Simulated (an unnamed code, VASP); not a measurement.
## Two plane-wave programs on MgSe

INCAR

```
SYSTEM = MgSe
PREC = Accurate
ENCUT = 520
EDIFF = 1E-6
ISMEAR = 0
SIGMA = 0.1
LREAL = .False.
LASPH = .True.
NELM = 100
ALGO = Normal
ISIF = 2
LWAVE = .False.
LCHARG = .True.
GGA = PE
LELF = .True.
LVHAR = .True.
NBANDS = 11
```

Contents of KPOINTS:

```
regular mesh
0
Gamma
  6 6 6
  0 0 0
```

The input POSCAR:

```
MgSe
1.0
    0.0000000000      2.8397050044      2.8397050044
    2.8397050044      0.0000000000      2.8397050044
    2.8397050044      2.8397050044      0.0000000000
Mg Se
1 1
Direct
    0.0000000000      0.0000000000      0.0000000000
    0.5000000000      0.5000000000      0.5000000000
```

Input for the unnamed code:

```yaml
crystal:
  lattice:
    - [0.0, 2.8397050044, 2.8397050044]
    - [2.8397050044, 0.0, 2.8397050044]
    - [2.8397050044, 2.8397050044, 0.0]
  atoms:
    - { symbol: Mg, position: [0.0, 0.0, 0.0] }
    - { symbol: Se, position: [0.5, 0.5, 0.5] }
basis:
  ecutwfc: 420
kpoints:
  mp_grid: { grid: [6, 6, 6] }
hamiltonian:
  xc: pbe
scf:
  occupations: { method: gaussian, width: 0.1 }
output:
  forces: true
  stress: true
  eigenvalues: true
```

Alike in both runs: task single point; functional PBE; k mesh 6 × 6 × 6; occupations gaussian, width 0.1 eV; no spin polarisation.

|  | VASP | unnamed code |
| --- | --- | --- |
| version | VASP 6.6.1 | unnamed code |
| potentials or method | VASP PAW PBE potentials, release 64 (Mg, Se) | scalar-relativistic, plane waves, PAW |
| plane-wave cutoff (eV) | 520 | 420 |
| valence electrons in the cell | 8 | 26 |

VASP gave:

```
gap on the k mesh at the Fermi level (eV) : 1.59
least direct gap on the mesh (eV)         : 1.84
pressure (GPa)                            : -4.7
```

Question: What did the unnamed code give for the same quantities?

Answer: gap on the k mesh at the Fermi level (eV): 1.61; least direct gap on the mesh (eV): 1.85; pressure (GPa): -4.6.

With one functional, cell and mesh, what is left measures potentials, basis and numerics. The two sets of potentials don't hold the same shells in valence.

A k mesh can miss the band edges.

Time and hardware:

|  | unnamed code | VASP |
| --- | --- | --- |
| wall time | 2.5 s | not given |
| run on | 1 thread | 1 core |
| processor | not recorded | Intel Xeon Platinum 8488C (Sapphire Rapids) |
| launch command | `dft run input.yaml --threads 1 --pin off --max-ram 1331MiB --backend cpu --events-out ev --progress --plain --runs-dir out` | `mpirun -np 1 vasp_std > vasp.out` |

Each time is that of a single run on a host shared with other jobs, which can slow it. A time includes anything else that the run computed. The unnamed code was a development build.
